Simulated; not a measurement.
# Sc3CoC4: which magnetic state does the SCF reach?

Aim: see which self-consistent states Sc3CoC4 reaches from different starts at one fixed geometry, and which of them is lowest. System: Sc3CoC4, its experimental structure (space group Immm); the cell holds 8 atoms. Source: COD entry 4109719; the sample's temperature and pressure aren't taken into account.

Method: DFT PBE, PAW, plane waves, scalar-relativistic.

### Step 1. The structure to begin with

Symmetry: Immm, No. 71, orthorhombic system. The conventional cell has a = 3.393 Å, b = 4.369 Å, c = 11.985 Å, α = 90.00°, β = 90.00°, γ = 90.00°. Co (site symmetry mmm) has 4 C at 2.09 Å as nearest neighbours. Around Sc (site symmetry mmm) lie 8 C at 2.38 Å. Sc (site symmetry mm2) has 6 C at 2.36 Å as nearest neighbours. C (site symmetry m) has 1 C at 1.45 Å and 1 Co at 2.09 Å as nearest neighbours.

Coordinates:

```
Co Sc C
1.0
    -1.69675    2.18435    5.99255
     1.69675   -2.18435    5.99255
     1.69675    2.18435   -5.99255
Co Sc C
1 3 4
Direct
  0.00000 0.50000 0.50000
  0.50000 0.00000 0.50000
  0.81196 0.81196 0.00000
  0.18804 0.18804 0.00000
  0.45840 0.62480 0.83360
  0.79120 0.62480 0.16640
  0.54160 0.37520 0.16640
  0.20880 0.37520 0.83360
```

Labels such as C8 number the atoms in the order of the input file.

Planned first: usual moment, plain SCF; no spin polarisation; spin on, no moments given (the program may seed its own), plain SCF. What is tried next depends on their ends.

A plain SCF has the search for lower states switched off and ends at the first converged state. 

The total moment includes the space between the atomic spheres.

### Step 2. Usual moment, plain SCF

input.yaml

```yaml
crystal:
  lattice:
    - [-1.69675, 2.18435, 5.99255]
    - [1.69675, -2.18435, 5.99255]
    - [1.69675, 2.18435, -5.99255]
  atoms:
    - { symbol: Co, position: [0.0, 0.5, 0.5], spin: 3.0 }
    - { symbol: Sc, position: [0.5, 0.0, 0.5] }
    - { symbol: Sc, position: [0.81196, 0.81196, 0.0] }
    - { symbol: Sc, position: [0.18804, 0.18804, 0.0] }
    - { symbol: C, position: [0.4584, 0.6248, 0.8336] }
    - { symbol: C, position: [0.7912, 0.6248, 0.1664] }
    - { symbol: C, position: [0.5416, 0.3752, 0.1664] }
    - { symbol: C, position: [0.2088, 0.3752, 0.8336] }
magnetization:
  spin_polarized: true
hamiltonian:
  xc: pbe
  pseudopotentials: { kind: paw }
basis:
  ecutwfc: 420
kpoints:
  mp_grid: { grid: [4, 5, 6] }
scf:
  occupations: { method: gaussian, width: 0.05 }
  lower_state_search: "off"
output:
  forces: true
  stress: true
```

Output (excerpt; [...] marks lines left out):

```text
Warning: crystal.symmetry: narrowed to the stabiliser of the k-point mesh — unitary ops 8 → 2; excluded 6 operations that carry a point of the 4×5×6 mesh (shift [0, 0, 0]) off the mesh (the run samples exactly the mesh kpoints.mp_grid names, as under crystal.symmetry.detect: false, and [...]
basis.fft_grid_basis auto: the FFT boxes are laid along the combinations [[1, 0, 1], [0, 1, 1], [0, 0, 1]] of the cell's own vectors, 4.369, 3.393 and 6.600 Å long. The dense box has 30×24×45 points. Along the cell's own vectors, as sized, it would have 45×45×45, 2.81 times as many. [...]
Pseudopotentials: kind: paw
Pseudopotential: Co, paw, valence charge 17, recommended cutoff 420 eV (normal), Co.paw
Pseudopotential: Sc, paw, valence charge 11, recommended cutoff 420 eV (normal), Sc.paw
Pseudopotential: C, paw, valence charge 4, recommended cutoff 420 eV (normal), C.paw
Functional definition: PBE
[...]
Crystal: 8 atoms, lattice volume = 88.841 Å³
Basis set: ecut = 420 eV, 1735 PW (Γ), FFT grids on a1+a3, a2+a3, a3, exchange–correlation on 60×48×90 points (8 copies of the dense FFT grid, shifted against one another)
Bands: 43, of which v1, the nominal top of the filled ones, is band 33 counted from 1 (32 counted from 0)
Symmetry: 2 space group operations
k-points: 62 of 120
[...]
Starting moments: Σ|m| = 3 μB on 1 of 8 sites
[...]
SCF iter   1: F=—  HF=-12542.891578 eV  |F-HF|=—  |Δ(HF+E_count)|=         —  Δρ=1.31e-1 (↑1.31e-1 ↓9.36e-2)  dr2=4.28e1  dr2_m=3.89e-1  M=2.133 μB ∫|m|=2.861 μB  β_m=0.30  ethr=3.10e-3  ⟨swp⟩=4.9  Hψ=17183  notcnv=0  defer=6
[...]
spin=Collinear: Kerker preconditioning applied to the charge; magnetization (m = ρ↑ − ρ↓) channel mixes plain (no charge-response kernel on spin).
[...]
spin-set hold released at iteration 5 (the charge has settled, or the pull on large starting moments outlasts its swing): the magnetisation degrees of freedom join the quasi-Newton model from the next iteration; the mixer history was flushed
[...]
SCF iter  20: F=-12541.027164 eV  HF=-12541.027164 eV  |F-HF|=1.12e-9  |Δ(HF+E_count)|=   5.12e-9  Δρ=7.55e-7 (↑7.25e-7 ↓7.55e-7)  dr2=1.50e-9  dr2_m=2.10e-11  M=-0.000 μB ∫|m|=0.000 μB  ethr=1.35e-10  ⟨swp⟩=2.0  Hψ=15042  notcnv=0
WARN: the starting moments were not kept: the SCF closed with an absolute magnetisation of 1.3e-5 μB, where they sum to 3 μB in size (1 site). That is at most 0.1 of that sum. Measured as dr2_m measures the in/out step, that magnetisation stands 7.7e-11 eV from none, at or under the [...]
SCF converged after 20 iterations
Magnetization: -0.0000 μB (33.0000 up, 33.0000 down)
Absolute magnetization: 0.0000 μB (∫|ρ↑−ρ↓|, with the PAW one-centre terms)
Spin contamination: 0.0000 ħ² per cell (⟨S²⟩ above its minimum at these occupations)
[...]
Free energy (F): -12541.027164 eV
[...]
E sigma→0 (E₀):  -12541.024867 eV
Entropy (-TS):   -0.004594 eV (-0.574 meV/atom)
Fermi energy:    13.433059 eV
[...]
--- Forces (eV/Å), atoms counted from 1 ---
  atom   1  Co     0.00000000     0.00000000     0.00000000
  atom   2  Sc     0.00000000     0.00000000     0.00000000
  atom   3  Sc     0.00065346     0.00247150     0.04815540
  atom   4  Sc    -0.00065346    -0.00247150    -0.04815540
  atom   5  C     -0.00437243     0.07433353    -0.15766291
  atom   6  C     -0.01142471    -0.05010327    -0.18339940
  atom   7  C      0.00437243    -0.07433353     0.15766291
  atom   8  C      0.01142471     0.05010327     0.18339940
[...]
--- Stress (GPa, compression-positive) ---
        1.815102       0.023067      -0.056876
        0.023067      -1.679860       0.068474
       -0.056876       0.068474      -0.544113
  P = ⅓ Tr σ = -0.1363 GPa (-1.363 kbar)
```

Wall time 26 s (2 threads of an Arm CPU, shared host); peak memory 0.61 GiB.

Result: non-magnetic, no gap on the k-mesh.

### Step 3. No spin polarisation

input.yaml: that of step 2 with these lines changed.

```diff
@@ -6,3 +6,3 @@
   atoms:
-    - { symbol: Co, position: [0.0, 0.5, 0.5], spin: 3.0 }
+    - { symbol: Co, position: [0.0, 0.5, 0.5] }
     - { symbol: Sc, position: [0.5, 0.0, 0.5] }
@@ -14,4 +14,2 @@
     - { symbol: C, position: [0.2088, 0.3752, 0.8336] }
-magnetization:
-  spin_polarized: true
 hamiltonian:
```

Output (excerpt; [...] marks lines left out):

```text
[... 14 lines as in an earlier run ...]
Bands: 41, of which v1, the nominal top of the filled ones, is band 33 counted from 1 (32 counted from 0)
[... 9 lines as in an earlier run ...]
[...]
[... 2 lines as in an earlier run ...]
SCF iter   1: F=—  HF=-12541.026207 eV  |F-HF|=—  |Δ(HF+E_count)|=         —  Δρ=2.33e-3  dr2=2.07e-3  ethr=1.77e-3  ⟨swp⟩=4.7  Hψ=8737  notcnv=0  defer=14
[...]
SCF iter   6: F=-12541.027164 eV  HF=-12541.027164 eV  |F-HF|=1.38e-8  |Δ(HF+E_count)|=   2.69e-8  Δρ=9.45e-6  dr2=8.07e-8  ethr=1.52e-10  ⟨swp⟩=3.1  Hψ=9690  notcnv=0
[...]
SCF converged after 6 iterations
Free energy (F): -12541.027164 eV
[...]
E sigma→0 (E₀):  -12541.024867 eV
Entropy (-TS):   -0.004594 eV (-0.574 meV/atom)
Fermi energy:    13.433043 eV
[... 30 lines left out: energy terms, forces, stress ...]
```

Run time: 5 s. Hardware: 2 threads of an Arm CPU, shared host; peak memory 0.48 GiB.

This is the state of step 2 again (non-magnetic), after 6 iterations.

### Step 4. Spin on, no moments given (the program may seed its own), plain SCF

input.yaml: that of step 3 with these lines changed.

```diff
@@ -27 +27,3 @@
   stress: true
+magnetization:
+  spin_polarized: true
```

Output (excerpt; [...] marks lines left out):

```text
[... 2 lines as in an earlier run ...]
band count auto-derived: 44 (N_el = 66.0; filled up to band 33; 41 by the electrons, moments and atoms)
[... 12 lines as in an earlier run ...]
Bands: 44, of which v1, the nominal top of the filled ones, is band 33 counted from 1 (32 counted from 0)
[... 9 lines as in an earlier run ...]
[...]
[... 2 lines as in an earlier run ...]
SCF iter   1: F=—  HF=-12542.104454 eV  |F-HF|=—  |Δ(HF+E_count)|=         —  Δρ=4.72e-2 (↑4.72e-2 ↓4.72e-2)  dr2=6.89e0  dr2_m=0.00e0  M=0.000 μB ∫|m|=0.000 μB  β_m=0.30  ethr=3.10e-3  ⟨swp⟩=4.7  Hψ=8579  notcnv=0  defer=19
[...]
[... 1 line as in an earlier run ...]
[...]
SCF iter  19: F=-12541.027164 eV  HF=-12541.027164 eV  |F-HF|=1.62e-8  |Δ(HF+E_count)|=   2.97e-9  Δρ=2.95e-6 (↑2.95e-6 ↓2.95e-6)  dr2=2.41e-8  dr2_m=0.00e0  M=0.000 μB ∫|m|=0.000 μB  ethr=1.38e-10  ⟨swp⟩=2.2  Hψ=7706  notcnv=0
[...]
SCF converged after 19 iterations
an eigenvalue changed by more than its tolerance at an iteration that met the thresholds in force, so the SCF went on 1 time: the last check found none over its tolerance
Magnetization: 0.0000 μB (33.0000 up, 33.0000 down)
Absolute magnetization: 0.0000 μB (∫|ρ↑−ρ↓|)
Spin contamination: 0.0000 ħ² per cell (⟨S²⟩ above its minimum at these occupations)
Per-site moments (μB) at R_I (Å): [(0.0, 0.8614486932815241), (0.0, 0.980037748983607), (0.0, 0.9726691261322473), (0.0, 0.972669126132247), (0.0, 0.5997351360000001), (0.0, 0.5997351360000001), (0.0, 0.599735136), (0.0, 0.599735136)]
Free energy (F): -12541.027164 eV
[...]
E sigma→0 (E₀):  -12541.024867 eV
Entropy (-TS):   -0.004594 eV (-0.574 meV/atom)
Fermi energy:    13.433073 eV
[... 30 lines left out: energy terms, forces, stress ...]
```

It took 18 s on 2 threads of an Arm CPU, shared host; peak memory 0.62 GiB.

Nothing new: the 19 iterations lead to the state found in step 2 (non-magnetic).

### Step 5. Usual moment scaled by 0.1, plain SCF

input.yaml: that of step 4 with these lines changed.

```diff
@@ -6,3 +6,3 @@
   atoms:
-    - { symbol: Co, position: [0.0, 0.5, 0.5] }
+    - { symbol: Co, position: [0.0, 0.5, 0.5], spin: 0.3 }
     - { symbol: Sc, position: [0.5, 0.0, 0.5] }
@@ -14,2 +14,4 @@
     - { symbol: C, position: [0.2088, 0.3752, 0.8336] }
+magnetization:
+  spin_polarized: true
 hamiltonian:
@@ -27,3 +29 @@
   stress: true
-magnetization:
-  spin_polarized: true
```

Output (excerpt; [...] marks lines left out):

```text
[... 14 lines as in an earlier run ...]
Bands: 42, of which v1, the nominal top of the filled ones, is band 33 counted from 1 (32 counted from 0)
[... 10 lines as in an earlier run ...]
Starting moments: Σ|m| = 0.3 μB on 1 of 8 sites
[... 2 lines as in an earlier run ...]
SCF iter   1: F=—  HF=-12542.894902 eV  |F-HF|=—  |Δ(HF+E_count)|=         —  Δρ=9.51e-2 (↑8.77e-2 ↓9.51e-2)  dr2=2.64e1  dr2_m=2.41e-2  M=0.357 μB ∫|m|=0.405 μB  β_m=1.00  ethr=3.10e-3  ⟨swp⟩=4.7  Hψ=16938  notcnv=0  defer=2
[...]
[... 1 line as in an earlier run ...]
[...]
spin-set hold released at iteration 8 (site moments contracting): the magnetisation degrees of freedom join the quasi-Newton model from the next iteration; the mixer history was flushed
[...]
SCF iter  20: F=-12541.027164 eV  HF=-12541.027164 eV  |F-HF|=2.43e-9  |Δ(HF+E_count)|=   6.83e-9  Δρ=8.70e-7 (↑8.70e-7 ↓8.24e-7)  dr2=2.73e-9  dr2_m=1.16e-11  M=-0.000 μB ∫|m|=0.000 μB  ethr=1.52e-10  ⟨swp⟩=3.0  Hψ=13702  notcnv=0
WARN: the starting moments were not kept: the SCF closed with an absolute magnetisation of 1.3e-5 μB, where they sum to 0.3 μB in size (1 site). That is at most 0.1 of that sum. Measured as dr2_m measures the in/out step, that magnetisation stands 9.3e-11 eV from none, at or under the [...]
SCF converged after 20 iterations
Magnetization: -0.0000 μB (33.0000 up, 33.0000 down)
Absolute magnetization: 0.0000 μB (∫|ρ↑−ρ↓|, with the PAW one-centre terms)
Spin contamination: 0.0000 ħ² per cell (⟨S²⟩ above its minimum at these occupations)
[...]
Free energy (F): -12541.027164 eV
[...]
E sigma→0 (E₀):  -12541.024867 eV
Entropy (-TS):   -0.004594 eV (-0.574 meV/atom)
Fermi energy:    13.433068 eV
[... 30 lines left out: energy terms, forces, stress ...]
```

It took 22 s on 2 threads of an Arm CPU, shared host; peak memory 0.6 GiB.

This is the state of step 2 again (non-magnetic), after 20 iterations.

### Step 6. Moments + scaled by 0.4, plain SCF

input.yaml: that of step 5 with these lines changed.

```diff
@@ -6,3 +6,3 @@
   atoms:
-    - { symbol: Co, position: [0.0, 0.5, 0.5], spin: 0.3 }
+    - { symbol: Co, position: [0.0, 0.5, 0.5], spin: 1.2 }
     - { symbol: Sc, position: [0.5, 0.0, 0.5] }
```

Output (excerpt; [...] marks lines left out):

```text
[... 25 lines as in an earlier run ...]
Starting moments: Σ|m| = 1.2 μB on 1 of 8 sites
[... 2 lines as in an earlier run ...]
SCF iter   1: F=—  HF=-12542.917664 eV  |F-HF|=—  |Δ(HF+E_count)|=         —  Δρ=9.64e-2 (↑9.61e-2 ↓9.64e-2)  dr2=2.96e1  dr2_m=6.63e-2  M=1.003 μB ∫|m|=1.278 μB  β_m=0.30  ethr=3.10e-3  ⟨swp⟩=4.7  Hψ=16929  notcnv=0  defer=2
[...]
[... 1 line as in an earlier run ...]
[...]
spin-set hold released at iteration 9 (site moments contracting): the magnetisation degrees of freedom join the quasi-Newton model from the next iteration; the mixer history was flushed
[...]
SCF iter  22: F=-12541.027164 eV  HF=-12541.027164 eV  |F-HF|=3.02e-10  |Δ(HF+E_count)|=  4.73e-11  Δρ=3.69e-7 (↑3.69e-7 ↓2.76e-7)  dr2=3.81e-10  dr2_m=3.51e-12  M=0.000 μB ∫|m|=0.000 μB  ethr=3.68e-12  ⟨swp⟩=1.0  Hψ=11146  notcnv=0
WARN: the starting moments were not kept: the SCF closed with an absolute magnetisation of 4.4e-6 μB, where they sum to 1.2 μB in size (1 site). That is at most 0.1 of that sum. Measured as dr2_m measures the in/out step, that magnetisation stands 1.6e-11 eV from none, at or under the [...]
SCF converged after 22 iterations
Magnetization: 0.0000 μB (33.0000 up, 33.0000 down)
Absolute magnetization: 0.0000 μB (∫|ρ↑−ρ↓|, with the PAW one-centre terms)
Spin contamination: 0.0000 ħ² per cell (⟨S²⟩ above its minimum at these occupations)
[...]
Free energy (F): -12541.027164 eV
[...]
E sigma→0 (E₀):  -12541.024867 eV
Entropy (-TS):   -0.004594 eV (-0.574 meV/atom)
Fermi energy:    13.433064 eV
[... 30 lines left out: energy terms, forces, stress ...]
```

It took 28 s on 2 threads of an Arm CPU, shared host; peak memory 0.6 GiB.

Nothing new: the 22 iterations lead to the state found in step 2 (non-magnetic).

### Step 7. Usual moment, Broyden mixing, no switch to direct minimisation

input.yaml: that of step 6 with these lines changed.

```diff
@@ -6,3 +6,3 @@
   atoms:
-    - { symbol: Co, position: [0.0, 0.5, 0.5], spin: 1.2 }
+    - { symbol: Co, position: [0.0, 0.5, 0.5], spin: 3.0 }
     - { symbol: Sc, position: [0.5, 0.0, 0.5] }
@@ -26,2 +26,4 @@
   lower_state_search: "off"
+  algorithm: density_mixing
+  mixing: { algorithm: broyden, beta: 0.3 }
 output:
```

Output (excerpt; [...] marks lines left out):

```text
[... 25 lines as in an earlier run ...]
Starting moments: Σ|m| = 3 μB on 1 of 8 sites
[... 2 lines as in an earlier run ...]
SCF iter   1: F=—  HF=-12542.891578 eV  |F-HF|=—  |Δ(HF+E_count)|=         —  Δρ=1.31e-1 (↑1.31e-1 ↓9.36e-2)  dr2=4.28e1  dr2_m=3.89e-1  M=2.133 μB ∫|m|=2.861 μB  β_m=0.30  ethr=3.10e-3  ⟨swp⟩=4.9  Hψ=17183  notcnv=0  defer=6
[...]
[... 1 line as in an earlier run ...]
[...]
[... 1 line as in an earlier run ...]
[...]
SCF iter  27: F=-12541.027164 eV  HF=-12541.027164 eV  |F-HF|=2.55e-11  |Δ(HF+E_count)|=  7.69e-10  Δρ=4.84e-7 (↑4.04e-7 ↓4.84e-7)  dr2=3.45e-10  dr2_m=2.65e-11  M=0.000 μB ∫|m|=0.000 μB  ethr=1.00e-12  ⟨swp⟩=1.0  Hψ=14753  notcnv=0
WARN: the starting moments were not kept: the SCF closed with an absolute magnetisation of 1.5e-5 μB, where they sum to 3 μB in size (1 site). That is at most 0.1 of that sum. Measured as dr2_m measures the in/out step, that magnetisation stands 2.5e-10 eV from none, at or under the [...]
this state was not tested for a lower state beside it, because the mixer in use, unlike msr1, does not test its closes by its own steps (another_mixer; see scf.mixing.algorithm and scf.lower_state_search)
SCF converged after 27 iterations
Magnetization: 0.0000 μB (33.0000 up, 33.0000 down)
Absolute magnetization: 0.0000 μB (∫|ρ↑−ρ↓|, with the PAW one-centre terms)
Spin contamination: 0.0000 ħ² per cell (⟨S²⟩ above its minimum at these occupations)
[...]
Free energy (F): -12541.027164 eV
[...]
E sigma→0 (E₀):  -12541.024867 eV
Entropy (-TS):   -0.004594 eV (-0.574 meV/atom)
Fermi energy:    13.433061 eV
[... 30 lines left out: energy terms, forces, stress ...]
```

Wall time 36 s (2 threads of an Arm CPU, shared host); peak memory 0.6 GiB.

The run ends in the same state as step 2 (non-magnetic); it took 27 iterations.

### Step 8. Comparing the starts

| step | iterations | state | moments of Co1 (μB) | total (μB) | gap (eV) | pressure (GPa) | above lowest (meV/atom) |
| --- | --- | --- | --- | --- | --- | --- | --- |
| 2 | 20 | 1 | 0.00 | 0.00 | none | -0.1 | 0.0 |
| 3 | 6 | 1 | 0.00 | 0.00 | none | -0.1 | 0.0 |
| 4 | 19 | 1 | 0.00 | 0.00 | none | -0.1 | 0.0 |
| 5 | 20 | 1 | 0.00 | 0.00 | none | -0.1 | 0.0 |
| 6 | 22 | 1 | 0.00 | 0.00 | none | -0.1 | 0.0 |
| 7 | 27 | 1 | 0.00 | 0.00 | none | -0.1 | 0.0 |

States are numbered from the lowest. Starts by step: 2 usual moment, plain SCF; 3 no spin polarisation; 4 spin on, no moments given (the program may seed its own), plain SCF; 5 usual moment scaled by 0.1, plain SCF; 6 moments + scaled by 0.4, plain SCF; 7 usual moment, Broyden mixing, no switch to direct minimisation.

The 6 runs of this session took 2.3 min in all, from 5 s to 36 s each.

Decimal logarithm of the largest residual (eV) by iteration, counted through all cycles of a run:

| iteration | step 2 | step 3 | step 4 | step 5 | step 6 | step 7 |
| --- | --- | --- | --- | --- | --- | --- |
| 1 | 1.6 | -2.7 | 0.8 | 1.4 | 1.5 | 1.6 |
| 2 | 1.6 | -3.2 | 0.8 | 1.5 | 1.5 | 1.6 |
| 3 | 0.4 | -4.1 | 0.2 | 0.1 | 0.1 | 0.4 |
| 4 | 0.5 | -5.0 | 0.9 | -0.7 | -0.4 | 0.5 |
| 5 | 0.5 | -5.9 | 0.2 | -0.3 | -0.2 | 0.4 |
| 6 | 0.1 | -7.1 | 0.1 | -2.0 | -1.0 | -0.1 |
| 8 | -0.1 | - | -0.7 | -2.0 | -1.3 | -0.8 |
| 10 | -0.6 | - | -1.2 | -1.9 | -1.5 | -1.0 |
| 13 | -2.5 | - | -1.6 | -3.4 | -2.9 | -3.2 |
| 15 | -5.2 | - | -3.4 | -3.9 | -3.4 | -3.3 |
| 18 | -6.3 | - | -7.0 | -6.4 | -6.3 | -5.0 |
| 20 | -8.8 | - | - | -8.6 | -7.4 | -5.7 |
| 22 | - | - | - | - | -9.4 | -6.4 |
| 25 | - | - | - | - | - | -7.5 |
| 27 | - | - | - | - | - | -9.5 |

### Step 9. Summary of results

| quantity | value |
| --- | --- |
| distinct states | 1 from 6 converged runs |
| lowest state from plain starts | non-magnetic |
| total moment | 0.00 μB per cell |
| gap on the k-mesh | none |
| pressure | -0.1 GPa |
| largest force | 0.190 eV/Å |

What this shows: The 6 converged runs end in 1 distinct state. Spin polarisation gains nothing here: every starting moment dies out. The search isn't exhaustive: larger magnetic cells and non-collinear orders weren't tried. The mesh has less symmetry than the lattice, which lowers the symmetry of the run.
